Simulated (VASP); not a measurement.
# CdSe (Cadmoselite) (P6_3mc) in VASP: a series of runs, part 2 of 2

VASP 6.6.1.

## 5. Equation of state, PBE, 28.66 Å³/atom (volume scaled by 1.02)

INCAR

```
SYSTEM = CdSe
PREC = Accurate
ENCUT = 520
EDIFF = 1E-7
ISMEAR = -1
SIGMA = 0.05
LREAL = .FALSE.
LASPH = .TRUE.
NELM = 60
ALGO = Normal
ISIF = 2
LWAVE = .FALSE.
LCHARG = .FALSE.
GGA = PE
NBANDS = 26
```

KPOINTS

```
Automatic mesh
0
G
  7 7 4
  0 0 0
```

POSCAR

```
CdSe
1.0
    4.3284776511      0.0000000000      0.0000000000
   -2.1642388256      3.7485716056      0.0000000000
    0.0000000000      0.0000000000      7.0664914211
Cd Se
2 2
Direct
    0.6666666667      0.3333333333      0.5000000000
    0.3333333333      0.6666666667      0.0000000000
    0.6666666667      0.3333333333      0.8850000000
    0.3333333333      0.6666666667      0.3850000000
```

The run is started by

```bash
> cat potpaw_PBE.64/Cd/POTCAR potpaw_PBE.64/Se/POTCAR > POTCAR
> mpirun -np 1 vasp_std > vasp.out
```

Wall time 51 s (1 thread of Intel Xeon Platinum 8488C (Sapphire Rapids), shared host); peak memory 0.24 GiB.

It converged, with:

- Free energy: -10.9431 eV
- Pressure: 2.2 GPa
- Largest force: 0.271 eV/Å
- Band gap on the k mesh: 0.66 eV, direct

## 6. Equation of state, PBE, 29.23 Å³/atom (volume scaled by 1.04)

INCAR

```
SYSTEM = CdSe
  ALGO = Normal
  EDIFF = 1E-7
  ENCUT = 520
  GGA = PE
  ISIF = 2
  ISMEAR = -1
  LASPH = .TRUE.
  LCHARG = .FALSE.
  LREAL = .FALSE.
  LWAVE = .FALSE.
  NBANDS = 26
  NELM = 60
  PREC = Accurate
  SIGMA = 0.05
```

KPOINTS

```
k-points
0
G
  7 7 4
  0 0 0
```

POSCAR

```
CdSe
1.0
    4.3565854364      0.0000000000      0.0000000000
   -2.1782927182      3.7729136617      0.0000000000
    0.0000000000      0.0000000000      7.1123790148
Cd Se
2 2
Direct
    0.6666666667      0.3333333333      0.5000000000
    0.3333333333      0.6666666667      0.0000000000
    0.6666666667      0.3333333333      0.8850000000
    0.3333333333      0.6666666667      0.3850000000
```

Potentials or basis: VASP PAW PBE potentials, release 64 (Cd, Se).

The run is started by

```bash
> cat potpaw_PBE.64/Cd/POTCAR potpaw_PBE.64/Se/POTCAR > POTCAR
> mpirun -np 1 vasp_std > vasp.out
```

Wall time 59 s (1 thread of Intel Xeon Platinum 8488C (Sapphire Rapids), shared host); peak memory 0.25 GiB.

The run converged. Its results:

- Free energy: -10.9669 eV
- Pressure: 1.2 GPa
- Largest force: 0.252 eV/Å
- Band gap on the k mesh: 0.62 eV, direct

## 7. Equation of state, PBE, 29.79 Å³/atom (volume scaled by 1.06)

INCAR

```
PREC     = Accurate       # precision mode
ENCUT    = 520            # plane-wave cutoff, eV
EDIFF    = 1E-7           # SCF threshold, eV
ISMEAR   = -1             # smearing method
SIGMA    = 0.05           # smearing width, eV
LREAL    = False          # projectors in reciprocal space
LASPH    = True           # aspherical terms in the spheres
NELM     = 100            # most SCF steps
ALGO     = Normal         # electronic algorithm
ISIF     = 2              # what is computed and relaxed
LWAVE    = False          # write WAVECAR
LCHARG   = False          # write CHGCAR
GGA      = PE             # functional
NBANDS   = 26             # bands
```

KPOINTS

```
regular mesh
0
Gamma
  7 7 4
```

POSCAR

```
CdSe
1.0
    4.3843351364      0.0000000000      0.0000000000
   -2.1921675682      3.7969456069      0.0000000000
    0.0000000000      0.0000000000      7.1576820134
Cd Se
2 2
Direct
    0.6666666667      0.3333333333      0.5000000000
    0.3333333333      0.6666666667      0.0000000000
    0.6666666667      0.3333333333      0.8850000000
    0.3333333333      0.6666666667      0.3850000000
```

The run is started by

```bash
> cat potpaw_PBE.64/Cd/POTCAR potpaw_PBE.64/Se/POTCAR > POTCAR
> mpirun -np 1 vasp_std > vasp.out
```

Wall time 68 s (1 thread of Intel Xeon Platinum 8488C (Sapphire Rapids), shared host); peak memory 0.27 GiB.

It converged, with:

```
Free energy            : -10.9773 eV
Pressure               : 0.3 GPa
Largest force          : 0.234 eV/Å
Band gap on the k mesh : 0.57 eV, direct
```

## 8. Equation of state, PBE

Potentials or basis: VASP PAW PBE potentials, release 64 (Cd, Se).

This step only gathers the single runs of the series.

Results:

```yaml
Equilibrium_volume: "29.98 Å³/atom (rough: see the caveat)"
Bulk_modulus_at_fixed_shape_and_positions: 44 GPa (rough)
```

Energy against volume, from the lowest point:
| volume (Å³/atom) | energy (meV/atom) |
| --- | --- |
| 26.416 | 74.47 |
| 26.978 | 50.72 |
| 27.540 | 32.16 |
| 28.102 | 18.27 |
| 28.665 | 8.55 |
| 29.227 | 2.59 |
| 29.789 | 0.00 |

Caveat: the minimum lies near or beyond the end of the volumes run; the cell was scaled at fixed shape and fractional positions, which overstates the stiffness of a crystal with free parameters, most of all of layers and chains.

## 9. Equation of state, PBEsol, 26.42 Å³/atom (volume scaled by 0.94)

INCAR

```
PREC = Accurate
ENCUT = 520
EDIFF = 1E-7
ISMEAR = -1
SIGMA = 0.05
LREAL = False
LASPH = True
NELM = 80
ALGO = Normal
ISIF = 2
LWAVE = False
LCHARG = False
GGA = PS
NBANDS = 26
```

KPOINTS is that of step 7.

POSCAR

```
CdSe
1.0
    4.2122202675      0.0000000000      0.0000000000
   -2.1061101337      3.6478897580      0.0000000000
    0.0000000000      0.0000000000      6.8766944832
Cd Se
2 2
Direct
    0.6666666667      0.3333333333      0.5000000000
    0.3333333333      0.6666666667      0.0000000000
    0.6666666667      0.3333333333      0.8850000000
    0.3333333333      0.6666666667      0.3850000000
```

Potentials or basis: VASP PAW PBE potentials, release 64 (Cd, Se).

The run is started by

```bash
> cat potpaw_PBE.64/Cd/POTCAR potpaw_PBE.64/Se/POTCAR > POTCAR
> mpirun -np 1 vasp_std > vasp.out
```

It took 53 s on 1 thread of Intel Xeon Platinum 8488C (Sapphire Rapids), shared host; peak memory 0.24 GiB.

It converged, with:

```
Free energy            : -12.2327 eV
Pressure               : 4.4 GPa
Largest force          : 0.344 eV/Å
Band gap on the k mesh : 0.71 eV, direct
```

Caveat: the PAW data sets were made with another functional, which shifts forces and pressure a little.

## 10. Equation of state, PBEsol, 26.98 Å³/atom (volume scaled by 0.96)

INCAR is that of step 9.

KPOINTS is that of step 9.

POSCAR

```
CdSe
1.0
    4.2418847678      0.0000000000      0.0000000000
   -2.1209423839      3.6735799689      0.0000000000
    0.0000000000      0.0000000000      6.9251235047
Cd Se
2 2
Direct
    0.6666666667      0.3333333333      0.5000000000
    0.3333333333      0.6666666667      0.0000000000
    0.6666666667      0.3333333333      0.8850000000
    0.3333333333      0.6666666667      0.3850000000
```

The run is started by

```bash
> cat potpaw_PBE.64/Cd/POTCAR potpaw_PBE.64/Se/POTCAR > POTCAR
> mpirun -np 1 vasp_std > vasp.out
```

Run time: 48 s. Hardware: 1 thread of Intel Xeon Platinum 8488C (Sapphire Rapids), shared host; peak memory 0.24 GiB.

It converged, with:

| Quantity | Value |
| --- | --- |
| Free energy | -12.2837 eV |
| Pressure | 2.9 GPa |
| Largest force | 0.319 eV/Å |
| Band gap on the k mesh | 0.66 eV, direct |

Caveat: the PAW data sets were made with another functional, which shifts forces and pressure a little.

## 11. Equation of state, PBEsol, 27.54 Å³/atom (volume scaled by 0.98)

INCAR is that of step 10.

KPOINTS is that of step 10.

POSCAR

```
CdSe
1.0
    4.2711400700      0.0000000000      0.0000000000
   -2.1355700350      3.6989158038      0.0000000000
    0.0000000000      0.0000000000      6.9728844864
Cd Se
2 2
Direct
    0.6666666667      0.3333333333      0.5000000000
    0.3333333333      0.6666666667      0.0000000000
    0.6666666667      0.3333333333      0.8850000000
    0.3333333333      0.6666666667      0.3850000000
```

The run is started by

```bash
> cat potpaw_PBE.64/Cd/POTCAR potpaw_PBE.64/Se/POTCAR > POTCAR
> mpirun -np 1 vasp_std > vasp.out
```

Run time: 55 s. Hardware: 1 thread of Intel Xeon Platinum 8488C (Sapphire Rapids), shared host; peak memory 0.25 GiB.

It converged, with:

```
Free energy            : -12.3156 eV
Pressure               : 1.6 GPa
Largest force          : 0.296 eV/Å
Band gap on the k mesh : 0.62 eV, direct
```

Caveat: the PAW data sets were made with another functional, which shifts forces and pressure a little.

## 12. Equation of state, PBEsol, 28.66 Å³/atom (volume scaled by 1.02)

INCAR is that of step 11.

KPOINTS is that of step 11.

POSCAR

```
CdSe
1.0
    4.3284776511      0.0000000000      0.0000000000
   -2.1642388256      3.7485716056      0.0000000000
    0.0000000000      0.0000000000      7.0664914211
Cd Se
2 2
Direct
    0.6666666667      0.3333333333      0.5000000000
    0.3333333333      0.6666666667      0.0000000000
    0.6666666667      0.3333333333      0.8850000000
    0.3333333333      0.6666666667      0.3850000000
```

Potentials or basis: VASP PAW PBE potentials, release 64 (Cd, Se).

The run is started by

```bash
> cat potpaw_PBE.64/Cd/POTCAR potpaw_PBE.64/Se/POTCAR > POTCAR
> mpirun -np 1 vasp_std > vasp.out
```

It took 48 s on 1 thread of Intel Xeon Platinum 8488C (Sapphire Rapids), shared host; peak memory 0.25 GiB.

It converged, with:

- Free energy: -12.3304 eV
- Pressure: -0.5 GPa
- Largest force: 0.254 eV/Å
- Band gap on the k mesh: 0.54 eV, direct

Caveat: the PAW data sets were made with another functional, which shifts forces and pressure a little.

## 13. Equation of state, PBEsol, 29.23 Å³/atom (volume scaled by 1.04)

INCAR is that of step 12.

KPOINTS is that of step 12.

POSCAR

```
CdSe
1.0
    4.3565854364      0.0000000000      0.0000000000
   -2.1782927182      3.7729136617      0.0000000000
    0.0000000000      0.0000000000      7.1123790148
Cd Se
2 2
Direct
    0.6666666667      0.3333333333      0.5000000000
    0.3333333333      0.6666666667      0.0000000000
    0.6666666667      0.3333333333      0.8850000000
    0.3333333333      0.6666666667      0.3850000000
```

The run is started by

```bash
> cat potpaw_PBE.64/Cd/POTCAR potpaw_PBE.64/Se/POTCAR > POTCAR
> mpirun -np 1 vasp_std > vasp.out
```

It took 45 s on 1 thread of Intel Xeon Platinum 8488C (Sapphire Rapids), shared host; peak memory 0.25 GiB.

Results (log left out):

* Free energy: -12.3167 eV
* Pressure: -1.4 GPa
* Largest force: 0.236 eV/Å
* Band gap on the k mesh: 0.50 eV, direct

Caveat: the PAW data sets were made with another functional, which shifts forces and pressure a little.

## 14. Equation of state, PBEsol, 29.79 Å³/atom (volume scaled by 1.06)

INCAR is that of step 13.

KPOINTS is that of step 13.

POSCAR

```
CdSe
1.0
    4.3843351364      0.0000000000      0.0000000000
   -2.1921675682      3.7969456069      0.0000000000
    0.0000000000      0.0000000000      7.1576820134
Cd Se
2 2
Direct
    0.6666666667      0.3333333333      0.5000000000
    0.3333333333      0.6666666667      0.0000000000
    0.6666666667      0.3333333333      0.8850000000
    0.3333333333      0.6666666667      0.3850000000
```

The run is started by

```bash
> cat potpaw_PBE.64/Cd/POTCAR potpaw_PBE.64/Se/POTCAR > POTCAR
> mpirun -np 1 vasp_std > vasp.out
```

Wall time 52 s (1 thread of Intel Xeon Platinum 8488C (Sapphire Rapids), shared host); peak memory 0.27 GiB.

The run converged. Its results:

```
Free energy            : -12.2909 eV
Pressure               : -2.2 GPa
Largest force          : 0.218 eV/Å
Band gap on the k mesh : 0.46 eV, direct
```

Caveat: the PAW data sets were made with another functional, which shifts forces and pressure a little.

## 15. Equation of state, PBEsol

Potentials or basis: VASP PAW PBE potentials, release 64 (Cd, Se).

This step only gathers the single runs of the series.

What came out:

```
Equilibrium volume                        : 28.37 Å³/atom
Bulk modulus at fixed shape and positions : 52 GPa
Pressure derivative of the bulk modulus   : 4.7
```

Energy against volume, from the lowest point:
```tsv
volume (Å³/atom)	energy (meV/atom)
26.416	24.49
26.978	11.74
27.540	3.74
28.102	0.00
28.665	0.05
29.227	3.48
29.789	9.93
```

Caveat: the cell was scaled at fixed shape and fractional positions, which overstates the stiffness of a crystal with free parameters, most of all of layers and chains; the PAW data sets were made with another functional, which shifts forces and pressure a little.
